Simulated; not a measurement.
## BaF2: a vibration from a frozen displacement

All numbers below come from DFT PBE, scalar-relativistic, plane waves, PAW. The runs took a 420 eV cutoff, a Γ-centred 6×6×6 mesh and Gaussian smearing (0.05 eV). Spin–orbit coupling is left out, which matters for the heavy elements here. No spin polarisation. Energies are free energies at this smearing, counted from the undisturbed cell; pressure is positive in compression.

The starting cell (as given, not relaxed at this level; it stands at 1.3 GPa):

```
Ba F
1.0
     0.00000    3.10005    3.10005
     3.10005    0.00000    3.10005
     3.10005    3.10005    0.00000
Ba F
1 2
Direct
  0.00000 0.00000 0.00000
  0.25000 0.25000 0.25000
  0.75000 0.75000 0.75000
```

Every Ba atom is moved by x along the Cartesian unit vector (0.707, -0.707, 0.000); the cell and all other atoms stay fixed. The cell's volume is 59.58 Å³; the moved atoms weigh 137.327 u together and the others 37.997 u. Some rows repeat others by symmetry and weren't run.

| x (Å) | ΔE (meV/cell) | total force on the moved atoms along the move (eV/Å) | pressure (GPa) |
| --- | --- | --- | --- |
| -0.1000 | 16.89 | 0.3415 | 1.4931 |
| -0.0875 | 12.90 | 0.2973 | 1.4410 |
| -0.0750 | 9.46 | 0.2537 | 1.3958 |
| -0.0625 | 6.55 | 0.2106 | 1.3576 |
| -0.0500 | 4.19 | 0.1680 | 1.3265 |
| -0.0375 | 2.35 | 0.1257 | 1.3022 |
| -0.0250 | 1.04 | 0.0836 | 1.2849 |
| -0.0125 | 0.26 | 0.0417 | 1.2745 |
| 0.0000 | 0.00 | 0.0000 | 1.2711 |
| 0.0125 | 0.26 | -0.0417 | 1.2745 |
| 0.0250 | 1.04 | -0.0836 | 1.2849 |
| 0.0375 | 2.35 | -0.1257 | 1.3022 |
| 0.0500 | 4.19 | -0.1680 | 1.3265 |
| 0.0625 | 6.55 | -0.2106 | 1.3576 |
| 0.0750 | 9.46 | -0.2537 | 1.3958 |
| 0.0875 | 12.90 | -0.2973 | 1.4410 |
| 0.1000 | 16.89 | -0.3415 | 1.4931 |

Question: What frequency belongs to this motion?

Answer: The force constant is k = −dF/dx = 3.338 eV/Å², from the parabola through x = -0.0125, 0 and 0.0125. In every cell the moved atoms swing against the rest, so the mass is μ = m₁m₂/(m₁ + m₂) = 29.762 u, and ν̃ = 521.5 cm⁻¹ × √(|k|/μ) = 175 cm⁻¹, at this cell's pressure of 1.3 GPa. To first order in x, and within 1 %, the force on every atom lies along the move and, within each of the two groups, in proportion to the atom's mass, so this is itself a mode at the zone centre of this cell, taken without macroscopic field (the transverse frequency in a polar insulator).

Question: How far does the harmonic law reach?

Answer: At x = -0.100 Å, kx²/2 = 16.69 meV against the computed 16.89 meV (+1.2 %): the well is still close to harmonic there.

Cost: 9 of the runs behind this (PBE single point; inputs of 3 atoms) needed 1.3 to 6.7 s of wall time each (median 4.9 s), on one thread of Arm Neoverse V1. Launch command: `dft run input.yaml --threads 1 --pin off --max-ram 2560MiB --backend cpu --events-out ev --progress --plain --runs-dir out`. The hosts were shared, and the program was a development build.
